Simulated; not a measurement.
CsBrF6 (started from an entry of an open crystallographic database), relaxed with r2SCAN. Around Cs lie 12 F at 3.13–3.27 Å; around Br lie 6 F at 1.88 Å; around F lie 1 Br at 1.88 Å and 2 Cs at 3.13–3.27 Å.

Space group R-3:H (No. 148). a = 7.874 Å, b = 7.874 Å, c = 7.996 Å, α = 90.00°, β = 90.00°, γ = 120.00°
```
atom  site  symmetry       x       y       z
  Cs    3b       -3.  0.0000  0.0000  0.5000
  Br    3a       -3.  0.0000  0.0000  0.0000
   F   18f         1  0.5474  0.8292  0.5288
```

The questions ask for values computed with a plane-wave code on this geometry. No magnetic order and no zero-point or thermal motion.

Given (6×6×6 mesh): r2SCAN gives a direct gap of 4.33 eV at L.

(1) What does PBE+SOC give for the gap (6×6×6 mesh)?

(2) Estimate the gap with PBE0 on 4×4×4.

(3) Order these levels by the gap that they give, smallest first.
A. r2SCAN
B. PBE
C. PBE0
D. HSE06

(4) What are ε∞ and the Born charges with r2SCAN?

Results:

(1) With PBE+SOC the gap is 3.88 eV and direct, at L. Spin-orbit coupling itself accounts for -0.214 eV. The gap differs by -0.45 eV from r2SCAN's.

(2) With PBE0 the gap is 6.02 eV and direct, at L. The gap differs by +1.69 eV from r2SCAN's.

(3) B (4.10 eV), A (4.33 eV), D (5.26 eV), C (6.02 eV).

(4) The clamped-ion dielectric constant comes out as 2.36 along x and y, 2.42 along z. Born charges, averaged over directions: Cs +1.42, Br +4.55, F -0.99 e. The program notes that the ground state's band table doesn't vouch for all the bands that the response reads.

Only the levels marked +SOC include spin-orbit coupling.

The meshes of the hybrids are coarse, so their gaps aren't converged to the digits shown.

Cost: 8 timed runs behind this (inputs of 8 atoms) needed 6.8 to 55 s of wall time each (median 34 s), on 2 threads of AMD EPYC 7R13 (Zen 3), plus one NVIDIA H100 GPU for 4 of the runs. For example: PBE band structure, 6.8 s on 2 threads; PBE relaxation, 30 s on 2 threads; PBE0 single point, 39 s on one NVIDIA H100 GPU, with 2 threads; r2SCAN relaxation, 53 s on 2 threads. Each time covers all that its run computed. The hosts were shared, so the times are rough. The program was a development build.
